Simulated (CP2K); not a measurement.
Fe in CP2K: the effect of starting spin order

Fe:

```
Fe
1.0
     4.96307    0.00000    0.00000
     1.29587    2.15429    0.00000
     1.25543    0.71046    2.07214
Fe
2
Cartesian
  0.0000 0.0000 0.0000
  2.4815 0.0000 0.0000
```

This isn't the form of Fe at room conditions, which is bcc.

Alike in all runs:

- Program: CP2K 2026.2
- Task: single point
- Functional: PBE
- Potentials or basis: POTENTIAL_UZH Fe GTH-PBE-q16; DZVP-MOLOPT-PBE-GTH basis
- Density cutoff: 6803 eV
- k mesh: 5 × 10 × 10
- Occupations: fermi-dirac, width 0.05 eV

```tsv
starting spin order	energy over the lowest run (meV/atom)	pressure (GPa)	final net moment (μB)	final largest site moment (μB)
ferromagnetic	0.0	18.9	4.97	2.48
ferromagnetic start, larger moments	0.0	18.9	4.97	2.48
antiferromagnetic	?	?	?	?
non-magnetic	152.1	-16.0	0.00	0.00
ferrimagnetic	52.0	-1.5	-1.00	2.17
spin-polarised from zero moments	152.1	-16.0	0.00	0.00
```

**Question.** What does the run with starting spin order antiferromagnetic give?

**Answer.** Energy over the lowest run 47.9 meV/atom; pressure 2.1 GPa; final net moment 0.00 μB; final largest site moment 1.96 μB.

Caveats: the basis of atomic orbitals isn't converged, which shifts pressures, moduli and gaps.

Timing: 6 timed runs behind this (PBE single point; inputs of 2 atoms) took 93 s to 14 min of wall time each (median 4.8 min), on one thread of Intel Xeon Platinum 8488C (Sapphire Rapids). Launch command: `OMP_NUM_THREADS=1 cp2k.psmp -i fe_scf.inp -o fe_scf.out`. The hosts were shared, so the times are rough.
